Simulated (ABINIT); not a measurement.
Crystal: CuO (Tenorite).

```
CELL_PARAMETERS angstrom
2.34465 -1.71340 0.00000
2.34465 1.71340 0.00000
-0.86055 0.00000 5.05944
ATOMIC_POSITIONS crystal
Cu 0.49680 0.00320 0.50000
Cu 0.00320 0.49680 0.00000
O 0.40560 0.57140 0.75370
O 0.57140 0.40560 0.25370
```

Base run:

```yaml
Program: ABINIT 10.8.3 (patched build)
Functional: LDA
Potentials_or_basis: PseudoDojo NC SR LDA v0.4.1 standard
Cutoff: 1252 eV
k_mesh: 8 × 8 × 4
Occupations: fermi-dirac, width 0.05 eV
Spin: no spin polarisation
```

Its results: band gap on the k mesh none (metal or under the smearing width); pressure -9.7 GPa; largest force 0.810 eV/Å.

Problem. The run is repeated on the same cell with these changes: functional from LDA to PBEsol; potentials or basis from PseudoDojo NC SR LDA v0.4.1 standard to PseudoDojo NC SR PBEsol v0.4.1 standard; cutoff from 1252 eV to 1143 eV. What comes out?

Solution. Band gap on the k mesh none (metal or under the smearing width); pressure -4.0 GPa; largest force 0.771 eV/Å.

Caveats: the run has no spin polarisation; semilocal functionals often make such compounds metallic where correlation or magnetic order opens a gap, which also shifts bond lengths.

Not every run made on this cell is shown here.

Wall time of the runs with 4 atoms in the input: PBEsol single point, 7.6 min; LDA single point, 9 min. They ran on one thread of Intel Xeon Platinum 8259CL (Skylake/Cascade Lake). Launch command: `abinit run.abi > log 2>&1`. Each time covers all that its run computed. The hosts were shared with other jobs, which can slow a run.
